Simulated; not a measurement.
GdTlS2:

```
Tl Gd S
1.0
     2.03365    1.17413    7.48694
    -2.03365    1.17413    7.48694
     0.00000   -2.34826    7.48694
Tl Gd S
1 1 2
Direct
  0.50000 0.50000 0.50000
  0.00000 0.00000 0.00000
  0.73335 0.73335 0.73335
  0.26665 0.26665 0.26665
```

The cell comes from a database or a generator and needn't be the stable form of this composition.

- Program: an electronic-structure code
- Task: relaxation of cell and atoms
- Functional: LDA
- Potentials or basis: built-in PAW
- Cutoff: 420 eV (not typed: the program's choice for these potentials)
- k mesh: 8 × 8 × 8
- Occupations: fermi-dirac, width 0.05 eV
- Spin: collinear spin, ferromagnetic start
- Starting moments: [0.0, 7.0, 0.0, 0.0] μB
- Hubbard terms: Gd f U = 4 eV

At the start: volume 26.82 Å³/atom.

Task: Where does the relaxation end?

Result: It ends after 7 steps and the volume is 24.70 Å³/atom (-7.9 %); space group R-3m (No. 166, to 0.05 Å); moment 7.00 μB per cell.

The path:
```
step  energy change (eV)  largest force (eV/Å)  volume (Å³)
   1              0.0000                0.1049       107.26
   2             -0.0724                0.5345        96.88
   3             -0.1078                0.1469        98.45
   4             -0.1109                0.0059        98.96
   5             -0.1110                0.0000        98.79
   6             -0.1098                0.0000        98.79
   7             -0.1098                0.0000        98.79
```

Final structure:
```xyz
4
Lattice="1.9813 1.1439 7.2649 -1.9813 1.1439 7.2649 0.0000 -2.2878 7.2649" Properties=species:S:1:pos:R:3 pbc="T T T"
Tl    0.0000    0.0000   10.8973
Gd    0.0000    0.0000    0.0000
S     0.0000    0.0000   16.0227
S     0.0000    0.0000    5.7719
```

Caveat: the magnetic or orbital state may not be the lowest; the plane-wave basis is chosen anew once the cell has moved, so the energies of steps on either side of that aren't comparable; a cell with one magnetic atom can't hold antiferromagnetic order, which such compounds often take; the PAW data sets come from PBE, with cores solved anew for the run's functional, which leaves a small shift of forces and pressure.

The LDA+U cell relaxation behind this (4 atoms in its input) took 1.9 min of wall time on 2 threads of Arm Neoverse V1, with a peak memory of 0.79 GiB. Command: `dft run input.yaml --threads 2 --pin off --max-ram 5632MiB --backend cpu --events-out ev --progress --plain --runs-dir out`. The host was shared, and the program was a development build.
